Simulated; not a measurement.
The cell is COD entry 1538926, as deposited and not checked against the literature; nothing was relaxed.

Input and log of a run on LaH2: DFT, PBE, all-electron PAW with datasets made for the crystal, scalar-relativistic.

```yaml
crystal:
  lattice:
    - [0.0, 2.829, 2.829]
    - [2.829, 0.0, 2.829]
    - [2.829, 2.829, 0.0]
  atoms:
    - { symbol: La, position: [0.0, 0.0, 0.0] }
    - { symbol: H, position: [0.25, 0.25, 0.25] }
    - { symbol: H, position: [0.75, 0.75, 0.75] }
kpoints:
  mp_grid: { grid: [8, 8, 8] }
  band_path:
    path:
      - [0.0, 0.0, 0.0]
      - [0.5, 0.0, 0.5]
      - [0.625, 0.25, 0.625]
      - [0.375, 0.375, 0.75]
      - [0.0, 0.0, 0.0]
      - [0.5, 0.5, 0.5]
      - [0.5, 0.25, 0.75]
      - [0.5, 0.0, 0.5]
    npoints: 8
scf:
  occupations: { method: fermi_dirac, width: 0.01 }
hamiltonian:
  xc: pbe
  pseudopotentials: { kind: all_electron, datasets: crystal }
output:
  forces: true
  stress: true
  eigenvalues: true
  efg: { contact_densities: true }
```

Output:

```
hamiltonian.pseudopotentials.datasets: crystal makes datasets for this crystal and solves the spheres of its atoms anew in each pass: cutoff 260.0 eV, the density's 1040.0 eV; for an error of 0.50 meV an atom under PBE, 1.5 meV for the cell; an energy difference from a run of another recipe may be off by several times the error for the cell, under r2SCAN by more, where some 0.1 meV an atom stays at smaller errors; H in spheres of 1.069 Å, 1 of its electrons in bands; La in spheres of 1.376 Å, 11 of its electrons in bands
band count auto-derived: 20 (N_el = 13.0; filled up to band 7; 11 by the electrons, moments and atoms)
La: output.efg is read without spin–orbit coupling, which moves field gradients at and beside such atoms by some per cent and up to a factor of two; PAW files take it under magnetization.noncollinear and magnetization.spin_orbit
Engine: dft
Pseudopotentials: kind: all_electron
Pseudopotential: La, paw, valence charge 11, recommended cutoff 260 eV (normal), Koelling and Harmon's equation, gaussian nucleus
Pseudopotential: H, paw, valence charge 1, recommended cutoff 260 eV (normal), Koelling and Harmon's equation, gaussian nucleus
Functional definition: PBE
  parameter kappa = 0.804
  parameter beta = 0.06672455060314922
  exchange = pbe_x(kappa = kappa, mu = beta*pi^2/3)
  correlation = pbe_c(beta = beta)
Crystal: 3 atoms, lattice volume = 45.282 Å³
Basis set: ecut = 260 eV, 411 PW (Γ), exchange–correlation on 48×48×48 points (8 copies of the dense FFT grid, shifted against one another)
Bands: 20, of which v1, the nominal top of the filled ones, is band 7 counted from 1 (6 counted from 0)
Symmetry: 48 space group operations
Space group: Fm-3m (ITA 225), of the structure as read, at distance tolerance 3.6e-5 Å
k-points: 29 of 512
Non-local potential: La, projectors of the file, l = 0: 2, l = 1: 2, l = 2: 1, l = 3: 2
Non-local potential: H, projectors of the file, l = 0: 1, l = 1: 1
PAW form: soft (Blöchl's): semilocal exchange-correlation on the pseudo side does not see the compensation charge
PAW one-centre angular grid: La, 590 points (default); XC on its mesh's 1849 points in the sphere
PAW one-centre angular grid: H, 110 points (default); XC on its mesh's 2181 points in the sphere
Initial density: superposition of atomic densities (neutral atoms: chi_scale 0, normalization atom)
Initial wavefunctions: pseudopotential atomic-orbital guess
Functional: x = pbe(κ = 0.804, μ = 0.2195149727645171), c = pbe(β = 0.06672455060314922)
iter 1 solved again at ethr=1.37e-2 eV; its pass at ethr=1.00e-1 eV (dr2=1.78e0 eV) is discarded
SCF iter   1: F=—  HF=-231142.480744 eV  |F-HF|=—  |Δ(HF+E_count)|=         —  Δρ=6.07e-2  dr2=1.83e0  ethr=1.37e-2  ⟨swp⟩=2.0  Hψ=3693  notcnv=0
preconditioner: auto → none  [insulator: Δε(μ)=0.042 eV  Ē_g=14.405 eV  σ=0.010 eV  W_gap=0.78  n_scr=8 (ndim 8)  ℏωp=18.3 eV  f_vac=0.000  D(μ)=2.58/eV (n_scr^D=26)  ε∞_Penn≈2.6]
iter 2 solved again at ethr=8.38e-4 eV; its pass at ethr=1.37e-2 eV (dr2=1.09e-1 eV) is discarded
SCF iter   2: F=—  HF=-231141.854163 eV  |F-HF|=—  |Δ(HF+E_count)|=   6.27e-1  Δρ=1.52e-2  dr2=1.10e-1  ethr=8.38e-4  ⟨swp⟩=2.4  Hψ=2932  notcnv=0  defer=1
SCF iter   3: F=—  HF=-231141.830465 eV  |F-HF|=—  |Δ(HF+E_count)|=   2.37e-2  Δρ=2.48e-3  dr2=2.15e-3  ethr=8.38e-4  ⟨swp⟩=3.1  Hψ=1226  notcnv=0  defer=3
SCF iter   4: F=—  HF=-231141.831020 eV  |F-HF|=—  |Δ(HF+E_count)|=   5.56e-4  Δρ=7.93e-4  dr2=1.18e-4  ethr=1.65e-5  ⟨swp⟩=3.7  Hψ=1364  notcnv=0  defer=3
SCF iter   5: F=—  HF=-231141.831364 eV  |F-HF|=—  |Δ(HF+E_count)|=   3.43e-4  Δρ=1.55e-4  dr2=2.54e-6  ethr=9.06e-7  ⟨swp⟩=3.1  Hψ=1443  notcnv=0  defer=3
SCF iter   6: F=—  HF=-231141.831376 eV  |F-HF|=—  |Δ(HF+E_count)|=   1.17e-5  Δρ=3.82e-5  dr2=1.35e-7  ethr=1.95e-8  ⟨swp⟩=3.0  Hψ=913  notcnv=0
SCF iter   7: F=-231141.831376 eV  HF=-231141.831376 eV  |F-HF|=2.04e-9  |Δ(HF+E_count)|=   5.31e-7  Δρ=3.36e-6  dr2=3.24e-9  ethr=1.04e-9  ⟨swp⟩=3.0  Hψ=927  notcnv=0
SCF 1 converged in 7 iterations: F = -231141.831376 eV  dr2 = 3.24e-9
  Residual-converged pass: ⟨swp⟩=4.2  Hψ=1047  notcnv=0  max |occ|·‖R‖ = 6.4e-6 eV (tolerance 6.5e-6 eV)  dr2=3.42e-9  dr2_onsite=2.15e-9  max |Δocc| = 1.0e-10
  greatest PAW one-centre occupation: 0.969 electrons in one spin orbital (limit 2), on the La atom at site 0 (counted from 0), in its partial waves of l = 0
NSCF: frozen V_eff on 57 k-points
SCF converged after 7 iterations
Free energy (F): -231141.831376 eV
Harris-Foulkes:  -231141.831376 eV  (|F-HF|=2.04e-9)
Internal energy: -231141.830672 eV  (E = F + TS)
E sigma→0 (E₀):  -231141.831024 eV
Entropy (-TS):   -0.000704 eV (-0.235 meV/atom)
Past the cutoff: the bands carry plane waves up to 1.75 times it, of which those up to 1.5 times it add -0.000081 eV an atom, each by itself; the spheres take 0.000030 eV an atom off the energy for waves past 1.75 times it
By the cutoff:   a pressure is off by up to 0.004 GPa (1.2 times the spheres' own share and the shells' term, over an atom's volume, and 0.004 GPa: a bound that held against runs at twice the plane waves)
Past the cutoffs: a stress includes 0.0004 GPa for waves and charges beyond them, in addition to the slope of what the spheres take
In the spheres:  the bands' charges fall short by 5.0e-6 e at most (sound up to 1e-3)
Fermi energy:    11.593854 eV
--- Per-component energies (eV) ---
  The terms above E_closure are by the made datasets' own strengths, without shells solved beside the bands.
--- Forces (eV/Å), atoms counted from 1 ---
  atom   1  La    -0.00000000     0.00000000     0.00000000
  atom   2  H     -0.00000000    -0.00000000     0.00000000
  atom   3  H     -0.00000000     0.00000000     0.00000000
  max |Σ_I F_I| component: 4.63e-18 eV/Å
--- Stress (GPa, compression-positive) ---
        0.194167      -0.000000      -0.000000
       -0.000000       0.194167       0.000000
        0.000000       0.000000       0.194167
  P = ⅓ Tr σ = 0.1942 GPa (1.942 kbar)
--- PAW observables at the nuclei: V_zz in 10²¹ V/m², potentials from the cell's mean, atoms counted from 1 ---
  atom   1  La V_zz =    +0.000000   η = 0.0000   by run symmetry: forbidden
            electrostatic potential = -9873.776122 V   contact ρ = 2246650.392641 e/Å³
  atom   2  H  V_zz =    +0.000000   η = 0.0000   by run symmetry: forbidden
            electrostatic potential = -46.128559 V   contact ρ = 2.842295 e/Å³
  atom   3  H  V_zz =    -0.000000   η = 0.0000   by run symmetry: forbidden
            electrostatic potential = -46.128559 V   contact ρ = 2.842295 e/Å³
--- Band table (eV; the first three rows and the last of 29) ---
  k-point 0: bands = ["-21.2400", "-4.5160", "-4.5160", "-4.5160", "5.2907", "9.2608", "12.6223", "12.6223", "12.6223", "13.3307", "13.3307", "13.3307", "13.7845", "13.7845", "13.7845", "14.8494", "15.0103", "15.0103"]
  k-point 1: bands = ["-21.2255", "-4.6700", "-4.5324", "-4.5324", "5.6161", "8.8112", "12.7189", "12.7189", "13.0180", "13.3184", "13.3258", "13.3258", "13.7864", "13.8044", "13.8044", "14.9392", "14.9392", "15.2611"]
  k-point 2: bands = ["-21.1902", "-5.0166", "-4.5716", "-4.5716", "6.2703", "8.3133", "12.8177", "12.8177", "13.0269", "13.3225", "13.3225", "13.5686", "13.7858", "13.7858", "13.7908", "15.1493", "15.1493", "16.3961"]
  k-point 28: bands = ["-21.1063", "-5.1468", "-5.1468", "-4.8270", "7.8600", "7.8600", "10.9993", "12.7862", "13.3821", "13.3821", "13.6146", "13.6695", "13.7025", "13.7025", "14.6613", "16.7364", "17.8670", "17.8670"]
```

Timing: the run behind this (3 atoms in its input) took 17 s (wall time) on one thread (processor not recorded). The program was a development build.
